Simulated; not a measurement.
CdTe, DFT, PBE, all-electron PAW with datasets made for the crystal, scalar-relativistic, run on 1 thread of Intel(R) Xeon(R) Platinum 8488C (Sapphire Rapids) on a shared host.

The cell is the one relaxed in the Materials Project (mp-12779), not relaxed further here; entries there can be hypothetical. The listed cell was then made from it by scaling, straining or moving an atom.

Command: `dft run input.yaml --threads 1 --pin off --max-ram 4096MiB --backend cpu --events-out ev --progress --plain --runs-dir out`

```yaml
crystal:
  lattice:
    - [4.6332671542, 0.0694990073, 0.0694990073]
    - [-2.2564456712, 3.9777775544, 0.0254384022]
    - [0.1140364827, 0.1140364827, 7.60243218]
  atoms:
    - { symbol: Cd, position: [0.3333333333, 0.6666666667, 0.00036456] }
    - { symbol: Cd, position: [0.6666666667, 0.3333333333, 0.50036456] }
    - { symbol: Te, position: [0.3333333333, 0.6666666667, 0.37463544] }
    - { symbol: Te, position: [0.6666666667, 0.3333333333, 0.87463544] }
kpoints:
  mp_grid: { grid: [8, 8, 4] }
scf:
  occupations: { method: fermi_dirac, width: 0.01 }
hamiltonian:
  xc: pbe
  pseudopotentials: { kind: all_electron, datasets: crystal }
output:
  forces: true
  stress: true
  eigenvalues: true
  efg: { contact_densities: true }
```

**Question.** How large is the problem that the program sets up?

**Answer.** 132 irreducible k-points, 1181 plane waves at Γ, 22 bands.

**Question.** Estimate the wall time and the peak memory.

**Answer.** 64 s of wall time for 9 SCF iterations, with a peak of 1.5 GiB. Times on shared machines scatter by tens of per cent.

**Question.** And the same cell and mesh by PAW with the default files, asked for forces, stress, eigenvalues, efg, write_density, write_potential, elf, on the same hardware?

**Answer.** 63 s, peak memory 0.82 GiB.
